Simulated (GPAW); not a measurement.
# CdTe (F-43m) in GPAW: further runs

One crystal, CdTe, is run at these levels: PBEsol, PBEsol+D3, PBEsol+D3(BJ), PBEsol+D3(BJ)+ATM, PBEsol+D4; tasks: relaxation of cell and atoms.

Everything below comes from runs of GPAW 26.7.0. Logs are shortened: lines on timing, memory, paths and dates and some standing lists are left out, and cuts for length are marked. The log counts tension as positive stress, the text compression.

## Step 1: Starting point

It takes space group F-43m (No. 216, cubic). The conventional cell has a = 6.410 Å, b = 6.410 Å, c = 6.410 Å, α = 90.00°, β = 90.00°, γ = 90.00°. Te (site symmetry -43m) has 4 Cd at 2.78 Å as nearest neighbours. Cd (site symmetry -43m) is surrounded by 4 Te at 2.78 Å.

## Step 2: Relaxation of cell and atoms, PBEsol

Input file run.py:

```python
from ase import Atoms
from ase.filters import FrechetCellFilter
from ase.io import write
from ase.optimize import BFGS
from gpaw import GPAW, PW, setup_paths

setup_paths.insert(0, '.')

atoms = Atoms(['Te', 'Cd'],
              cell=[[0.0, 3.205, 3.205],
                    [3.205, 0.0, 3.205],
                    [3.205, 3.205, 0.0]],
              scaled_positions=[[0.75, 0.75, 0.75],
                                [0.0, 0.0, 0.0]],
              pbc=True)

calc = GPAW(mode=PW(600),
            xc='PBEsol',
            kpts={'size': (7, 7, 7), 'gamma': True},
            occupations={'name': 'fermi-dirac', 'width': 0.05},
            nbands=18,
            convergence={'density': 1e-05, 'forces': 0.0001},
            maxiter=150,
            txt='gpaw.txt')
atoms.calc = calc
opt = BFGS(FrechetCellFilter(atoms), trajectory='relax.traj', logfile='-')
done = opt.run(fmax=0.02, steps=60)
calc.write('gs.gpw')
write('result.traj', atoms)
print('Converged:', done)
print('Cell:', atoms.cell.cellpar().round(4))
print('Volume:', round(atoms.get_volume(), 4))
print(atoms.get_scaled_positions().round(5))
```

Potentials or basis: PAW data sets generated in the run's folder for this functional, pw.

Command:

```
$ gpaw-setup -f PBEsol Cd Te
$ OMP_NUM_THREADS=1 python run.py
```

gpaw.txt:

```text
__  _  _
 | _ |_)|_||  |
 |__||  | ||/\| - 26.7.0

Input parameters:
  mode=PW(ecut=600.0),
  convergence={'density': 1e-05, 'forces': 0.0001},
  kpts=MonkhorstPack(size=(7, 7, 7), gamma=True),
  maxiter=150,
  nbands=18,
  occupations=Occupations(name='fermi-dirac', width=0.05),
  xc=XC(name='PBEsol')

Diagonalizing LCAO Hamiltonian
Converting LCAO to pw mode

                      Te

       Cd

Atoms  # Å, Bohr magnetons
|   | symbol |        x |        y |        z |    initial magnetic moments |
|---|--------|----------|----------|----------|-----------------------------|
| 0 |     Te | 4.807500 | 4.807500 | 4.807500 | ( 0.0000,  0.0000,  0.0000) |
| 1 |     Cd | 0.000000 | 0.000000 | 0.000000 | ( 0.0000,  0.0000,  0.0000) |

Unit cell  # Å
| periodic |        x |        y |        z |  lengths |    angles |
|----------|----------|----------|----------|----------|-----------|
|      yes | 0.000000 | 3.205000 | 3.205000 | 4.532554 | 60.000000 |
|      yes | 3.205000 | 0.000000 | 3.205000 | 4.532554 | 60.000000 |
|      yes | 3.205000 | 3.205000 | 0.000000 | 4.532554 | 60.000000 |

Number of symmetries: 24
Symmetry operations  # r_c * U_cc + t_c -> r_c
|    | kind |            matrix            |
|----|------|------------------------------|
|  0 |  E   |  1, 0, 0,  0, 1, 0,  0, 0, 1 |
|  1 |  σ   |  1, 0, 0,  0, 0, 1,  0, 1, 0 |
|  2 |  σ   |  1, 0,-1,  0, 1,-1,  0, 0,-1 |
|  3 |  C3  |  1, 0,-1,  0, 0,-1,  0, 1,-1 |
|  4 |  C3  |  1,-1, 0,  0,-1, 1,  0,-1, 0 |
|  5 |  σ   |  1,-1, 0,  0,-1, 0,  0,-1, 1 |
|  6 |  σ   |  0, 1, 0,  1, 0, 0,  0, 0, 1 |
|  7 |  C3  |  0, 1, 0,  0, 0, 1,  1, 0, 0 |
|  8 |  C2  |  0, 1,-1,  1, 0,-1,  0, 0,-1 |
|  9 |  S4  |  0, 1,-1,  0, 0,-1,  1, 0,-1 |
| 10 |  C3  |  0, 0, 1,  1, 0, 0,  0, 1, 0 |
| 11 |  σ   |  0, 0, 1,  0, 1, 0,  1, 0, 0 |
| 12 |  S4  |  0, 0,-1,  1, 0,-1,  0, 1,-1 |
| 13 |  C3  |  0, 0,-1,  0, 1,-1,  1, 0,-1 |
| 14 |  S4  |  0,-1, 1,  1,-1, 0,  0,-1, 0 |
| 15 |  C2  |  0,-1, 1,  0,-1, 0,  1,-1, 0 |
| 16 |  C3  |  0,-1, 0,  1,-1, 0,  0,-1, 1 |
| 17 |  S4  |  0,-1, 0,  0,-1, 1,  1,-1, 0 |
| 18 |  S4  | -1, 1, 0, -1, 0, 1, -1, 0, 0 |
| 19 |  C3  | -1, 1, 0, -1, 0, 0, -1, 0, 1 |
| 20 |  C3  | -1, 0, 1, -1, 1, 0, -1, 0, 0 |
| 21 |  S4  | -1, 0, 1, -1, 0, 0, -1, 1, 0 |
| 22 |  σ   | -1, 0, 0, -1, 1, 0, -1, 0, 1 |
| 23 |  C2  | -1, 0, 0, -1, 0, 1, -1, 1, 0 |
[... 170 lines left out ...]
|          1 |        -4.385 |     2.000 |
|          2 |        -4.385 |     2.000 |
|          3 |        -4.385 |     2.000 |
|          4 |        -4.093 |     2.000 |
|          5 |        -4.093 |     2.000 |
[... 10 lines left out ...]
|         16 |        13.931 |     0.000 |
|         17 |        13.931 |     0.000 |

Gap: 0.756 eV
Transition (v -> c):
  (s=0, k=0, n=8, [0.00, 0.00, 0.00]) -> (s=0, k=0, n=9, [0.00, 0.00, 0.00])
No difference between direct/indirect transitions

Stress tensor  # eV/Ang^3
|         x |         y |         z |
|-----------|-----------|-----------|
| -0.007863 |  0.000000 |  0.000000 |
|  0.000000 | -0.007863 |  0.000000 |
|  0.000000 |  0.000000 | -0.007863 |

Forces  # eV/Ang
|        x |       y |        z |
|----------|---------|----------|
| -0.00000 | 0.00000 | -0.00000 |  # Te   0
| -0.00000 | 0.00000 |  0.00000 |  # Cd   1

Interpolating wave functions to new cell

                      Te

       Cd

Atoms  # Å, Bohr magnetons
|   | symbol |         x |        y |        z |    initial magnetic moments |
|---|--------|-----------|----------|----------|-----------------------------|
| 0 |     Te |  4.816398 | 4.816398 | 4.816398 | ( 0.0000,  0.0000,  0.0000) |
| 1 |     Cd | -0.000000 | 0.000000 | 0.000000 | ( 0.0000,  0.0000,  0.0000) |

Unit cell  # Å
| periodic |         x |         y |         z |  lengths |    angles |
|----------|-----------|-----------|-----------|----------|-----------|
|      yes | -0.000000 |  3.210932 |  3.210932 | 4.540943 | 60.000000 |
|      yes |  3.210932 | -0.000000 |  3.210932 | 4.540943 | 60.000000 |
|      yes |  3.210932 |  3.210932 | -0.000000 | 4.540943 | 60.000000 |

Number of symmetries: 24
Symmetry operations  # r_c * U_cc + t_c -> r_c
|    | kind |            matrix            |
|----|------|------------------------------|
|  0 |  E   |  1, 0, 0,  0, 1, 0,  0, 0, 1 |
|  1 |  σ   |  1, 0, 0,  0, 0, 1,  0, 1, 0 |
|  2 |  σ   |  1, 0,-1,  0, 1,-1,  0, 0,-1 |
|  3 |  C3  |  1, 0,-1,  0, 0,-1,  0, 1,-1 |
|  4 |  C3  |  1,-1, 0,  0,-1, 1,  0,-1, 0 |
|  5 |  σ   |  1,-1, 0,  0,-1, 0,  0,-1, 1 |
|  6 |  σ   |  0, 1, 0,  1, 0, 0,  0, 0, 1 |
|  7 |  C3  |  0, 1, 0,  0, 0, 1,  1, 0, 0 |
|  8 |  C2  |  0, 1,-1,  1, 0,-1,  0, 0,-1 |
|  9 |  S4  |  0, 1,-1,  0, 0,-1,  1, 0,-1 |
| 10 |  C3  |  0, 0, 1,  1, 0, 0,  0, 1, 0 |
| 11 |  σ   |  0, 0, 1,  0, 1, 0,  1, 0, 0 |
| 12 |  S4  |  0, 0,-1,  1, 0,-1,  0, 1,-1 |
| 13 |  C3  |  0, 0,-1,  0, 1,-1,  1, 0,-1 |
| 14 |  S4  |  0,-1, 1,  1,-1, 0,  0,-1, 0 |
| 15 |  C2  |  0,-1, 1,  0,-1, 0,  1,-1, 0 |
| 16 |  C3  |  0,-1, 0,  1,-1, 0,  0,-1, 1 |
| 17 |  S4  |  0,-1, 0,  0,-1, 1,  1,-1, 0 |
| 18 |  S4  | -1, 1, 0, -1, 0, 1, -1, 0, 0 |
| 19 |  C3  | -1, 1, 0, -1, 0, 0, -1, 0, 1 |
| 20 |  C3  | -1, 0, 1, -1, 1, 0, -1, 0, 0 |
| 21 |  S4  | -1, 0, 1, -1, 0, 0, -1, 1, 0 |
| 22 |  σ   | -1, 0, 0, -1, 1, 0, -1, 0, 1 |
| 23 |  C2  | -1, 0, 0, -1, 0, 1, -1, 1, 0 |
[... 169 lines left out ...]
|          1 |        -4.424 |     2.000 |
|          2 |        -4.424 |     2.000 |
|          3 |        -4.424 |     2.000 |
|          4 |        -4.136 |     2.000 |
|          5 |        -4.136 |     2.000 |
[... 10 lines left out ...]
|         16 |        13.870 |     0.000 |
|         17 |        13.870 |     0.000 |

Gap: 0.740 eV
Transition (v -> c):
  (s=0, k=0, n=8, [0.00, 0.00, 0.00]) -> (s=0, k=0, n=9, [0.00, 0.00, 0.00])
No difference between direct/indirect transitions

Stress tensor  # eV/Ang^3
|         x |         y |         z |
|-----------|-----------|-----------|
| -0.006222 |  0.000000 |  0.000000 |
|  0.000000 | -0.006222 |  0.000000 |
|  0.000000 |  0.000000 | -0.006222 |

Forces  # eV/Ang
|       x |       y |       z |
|---------|---------|---------|
| 0.00000 | 0.00000 | 0.00000 |  # Te   0
| 0.00000 | 0.00000 | 0.00000 |  # Cd   1

Interpolating wave functions to new cell

                      Te

       Cd

Atoms  # Å, Bohr magnetons
|   | symbol |        x |        y |        z |    initial magnetic moments |
|---|--------|----------|----------|----------|-----------------------------|
| 0 |     Te | 4.851192 | 4.851192 | 4.851192 | ( 0.0000,  0.0000,  0.0000) |
| 1 |     Cd | 0.000000 | 0.000000 | 0.000000 | ( 0.0000,  0.0000,  0.0000) |

Unit cell  # Å
| periodic |        x |         y |         z |  lengths |    angles |
|----------|----------|-----------|-----------|----------|-----------|
|      yes | 0.000000 |  3.234128 |  3.234128 | 4.573747 | 60.000000 |
|      yes | 3.234128 | -0.000000 |  3.234128 | 4.573747 | 60.000000 |
|      yes | 3.234128 |  3.234128 | -0.000000 | 4.573747 | 60.000000 |

Number of symmetries: 24
Symmetry operations  # r_c * U_cc + t_c -> r_c
|    | kind |            matrix            |
|----|------|------------------------------|
|  0 |  E   |  1, 0, 0,  0, 1, 0,  0, 0, 1 |
|  1 |  σ   |  1, 0, 0,  0, 0, 1,  0, 1, 0 |
|  2 |  σ   |  1, 0,-1,  0, 1,-1,  0, 0,-1 |
|  3 |  C3  |  1, 0,-1,  0, 0,-1,  0, 1,-1 |
|  4 |  C3  |  1,-1, 0,  0,-1, 1,  0,-1, 0 |
|  5 |  σ   |  1,-1, 0,  0,-1, 0,  0,-1, 1 |
|  6 |  σ   |  0, 1, 0,  1, 0, 0,  0, 0, 1 |
|  7 |  C3  |  0, 1, 0,  0, 0, 1,  1, 0, 0 |
|  8 |  C2  |  0, 1,-1,  1, 0,-1,  0, 0,-1 |
|  9 |  S4  |  0, 1,-1,  0, 0,-1,  1, 0,-1 |
| 10 |  C3  |  0, 0, 1,  1, 0, 0,  0, 1, 0 |
| 11 |  σ   |  0, 0, 1,  0, 1, 0,  1, 0, 0 |
| 12 |  S4  |  0, 0,-1,  1, 0,-1,  0, 1,-1 |
| 13 |  C3  |  0, 0,-1,  0, 1,-1,  1, 0,-1 |
| 14 |  S4  |  0,-1, 1,  1,-1, 0,  0,-1, 0 |
| 15 |  C2  |  0,-1, 1,  0,-1, 0,  1,-1, 0 |
| 16 |  C3  |  0,-1, 0,  1,-1, 0,  0,-1, 1 |
| 17 |  S4  |  0,-1, 0,  0,-1, 1,  1,-1, 0 |
| 18 |  S4  | -1, 1, 0, -1, 0, 1, -1, 0, 0 |
| 19 |  C3  | -1, 1, 0, -1, 0, 0, -1, 0, 1 |
| 20 |  C3  | -1, 0, 1, -1, 1, 0, -1, 0, 0 |
| 21 |  S4  | -1, 0, 1, -1, 0, 0, -1, 1, 0 |
| 22 |  σ   | -1, 0, 0, -1, 1, 0, -1, 0, 1 |
| 23 |  C2  | -1, 0, 0, -1, 0, 1, -1, 1, 0 |
[... 170 lines left out ...]
|          1 |        -4.575 |     2.000 |
|          2 |        -4.575 |     2.000 |
|          3 |        -4.575 |     2.000 |
|          4 |        -4.304 |     2.000 |
|          5 |        -4.304 |     2.000 |
[... 10 lines left out ...]
|         16 |        13.635 |     0.000 |
|         17 |        13.635 |     0.000 |

Gap: 0.677 eV
Transition (v -> c):
  (s=0, k=0, n=8, [0.00, 0.00, 0.00]) -> (s=0, k=0, n=9, [0.00, 0.00, 0.00])
No difference between direct/indirect transitions

Stress tensor  # eV/Ang^3
|         x |         y |         z |
|-----------|-----------|-----------|
| -0.000225 |  0.000000 |  0.000000 |
|  0.000000 | -0.000225 |  0.000000 |
|  0.000000 |  0.000000 | -0.000225 |

Forces  # eV/Ang
|        x |       y |       z |
|----------|---------|---------|
| -0.00000 | 0.00000 | 0.00000 |  # Te   0
|  0.00000 | 0.00000 | 0.00000 |  # Cd   1

# Writing to gs.gpw (mode='')
```

It took 2 min on 1 thread of Intel Xeon at 2.50GHz (Skylake/Cascade Lake), shared host; peak memory 0.2 GiB.

Results:

```
Free energy                            : -5.7636 eV
Relaxed volume                         : 33.83 Å³/atom
Relaxed cell                           : a = 4.574 Å, b = 4.574 Å, c = 4.574 Å, α = 60.00°, β = 60.00°, γ = 60.00°
Space group after relaxing (to 0.05 Å) : F-43m (No. 216)
Energy gained by relaxing              : 3.6 meV/atom
Ionic steps                            : 3
Pressure after relaxing                : 0.0 GPa
Band gap on the k mesh                 : 0.68 eV, direct
```

Step by step:
| step | energy change (eV) | largest force (eV/Å) | pressure (GPa) | volume (Å³) |
| --- | --- | --- | --- | --- |
| 1 | 0.0000 | 0.0000 | 1.26 | 65.84 |
| 2 | -0.0026 | 0.0000 | 1.00 | 66.21 |
| 3 | -0.0073 | 0.0000 | 0.04 | 67.66 |

Final structure:
```xyz
2
Lattice="0.0000 3.2341 3.2341 3.2341 0.0000 3.2341 3.2341 3.2341 0.0000" Properties=species:S:1:pos:R:3 pbc="T T T"
Te    4.8512    4.8512    4.8512
Cd    0.0000    0.0000    0.0000
```

Levels at points of the mesh, in eV from the valence-band top:
```tsv
k point	band 5	band 6	band 7	band 8	band 9	band 10	band 11	band 12	band 13	band 14
(0.00, 0.00, 0.00)	-7.96	-7.96	0.00	0.00	0.00	0.68	4.54	4.54	4.54	7.31
```

Caveat: the real-space grid changes only in steps as the cell moves; spin-orbit coupling is left out, which moves the levels of the heavy elements.

## Step 3: Relaxation of cell and atoms, PBEsol+D3

run.py, as its differences from that of step 2:

```diff
@@ -1,2 +1,3 @@
 from ase import Atoms
+from ase.calculators.mixing import SumCalculator
 from ase.filters import FrechetCellFilter
@@ -4,2 +5,3 @@
 from ase.optimize import BFGS
+from dftd3.ase import DFTD3
 from gpaw import GPAW, PW, setup_paths
@@ -24,3 +26,3 @@
             txt='gpaw.txt')
-atoms.calc = calc
+atoms.calc = SumCalculator([calc, DFTD3(method='pbesol', damping='d3zero')])
 opt = BFGS(FrechetCellFilter(atoms), trajectory='relax.traj', logfile='-')
```

Potentials or basis: PAW data sets generated in the run's folder for this functional, pw.

Command:

```
$ gpaw-setup -f PBEsol Cd Te
$ OMP_NUM_THREADS=1 python run.py
```

Wall time 1.8 min (1 thread of Intel Xeon at 2.50GHz (Skylake/Cascade Lake), shared host); peak memory 0.21 GiB.

The run converged. Its results:

```yaml
Free_energy: -6.1988 eV
Relaxed_volume: 32.81 Å³/atom
Relaxed_cell: a = 4.527 Å, b = 4.527 Å, c = 4.527 Å, α = 60.00°, β = 60.00°, γ = 60.00°
Space_group_after_relaxing_to_0.05_Å: F-43m (No. 216)
Energy_gained_by_relaxing: 0.0 meV/atom
Ionic_steps: 3
Pressure_after_relaxing: 0.0 GPa
Band_gap_on_the_k_mesh: 0.77 eV, direct
Dispersion_energy_per_atom: -0.222 eV
```

Final structure:
```
Te Cd
1.0
     0.00000    3.20127    3.20127
     3.20127    0.00000    3.20127
     3.20127    3.20127    0.00000
Te Cd
1 1
Direct
  0.75000 0.75000 0.75000
  0.00000 0.00000 0.00000
```

Levels at points of the mesh, in eV from the valence-band top:
| k point | band 7 | band 8 | band 9 | band 10 | band 11 | band 12 |
| --- | --- | --- | --- | --- | --- | --- |
| (0.00, 0.00, 0.00) | 0.00 | 0.00 | 0.00 | 0.77 | 4.52 | 4.52 |

Caveat: the real-space grid changes only in steps as the cell moves; spin-orbit coupling is left out, which moves the levels of the heavy elements.

## Step 4: Relaxation of cell and atoms, PBEsol+D3(BJ)

run.py, as its differences from that of step 3:

```diff
@@ -26,3 +26,3 @@
             txt='gpaw.txt')
-atoms.calc = SumCalculator([calc, DFTD3(method='pbesol', damping='d3zero')])
+atoms.calc = SumCalculator([calc, DFTD3(method='pbesol', damping='d3bj')])
 opt = BFGS(FrechetCellFilter(atoms), trajectory='relax.traj', logfile='-')
```

Command:

```
$ gpaw-setup -f PBEsol Cd Te
$ OMP_NUM_THREADS=1 python run.py
```

Wall time 94 s (1 thread of Intel Xeon at 2.50GHz (Skylake/Cascade Lake), shared host); peak memory 0.21 GiB.

Results (log left out):

```yaml
Free_energy: -6.4498 eV
Relaxed_volume: 32.62 Å³/atom
Relaxed_cell: a = 4.518 Å, b = 4.518 Å, c = 4.518 Å, α = 60.00°, β = 60.00°, γ = 60.00°
Space_group_after_relaxing_to_0.05_Å: F-43m (No. 216)
Energy_gained_by_relaxing: 0.4 meV/atom
Ionic_steps: 3
Pressure_after_relaxing: 0.0 GPa
Band_gap_on_the_k_mesh: 0.78 eV, direct
Dispersion_energy_per_atom: -0.350 eV
```

The path:
```tsv
step	energy change (eV)	largest force (eV/Å)	pressure (GPa)	volume (Å³)
1	0.0000	0.0000	-0.42	65.84
2	-0.0003	0.0000	-0.34	65.72
3	-0.0008	0.0000	0.00	65.23
```

Final structure:
```xyz
2
Lattice="0.0000 3.1950 3.1950 3.1950 0.0000 3.1950 3.1950 3.1950 0.0000" Properties=species:S:1:pos:R:3 pbc="T T T"
Te    4.7925    4.7925    4.7925
Cd    0.0000    0.0000    0.0000
```

Levels at points of the mesh, in eV from the valence-band top:
| k point | band 5 | band 6 | band 7 | band 8 | band 9 | band 10 | band 11 | band 12 | band 13 | band 14 |
| --- | --- | --- | --- | --- | --- | --- | --- | --- | --- | --- |
| (0.00, 0.00, 0.00) | -8.07 | -8.07 | 0.00 | 0.00 | 0.00 | 0.78 | 4.51 | 4.51 | 4.51 | 7.36 |

Caveat: the real-space grid changes only in steps as the cell moves; spin-orbit coupling is left out, which moves the levels of the heavy elements.

(Continued in part 2 of 2.)
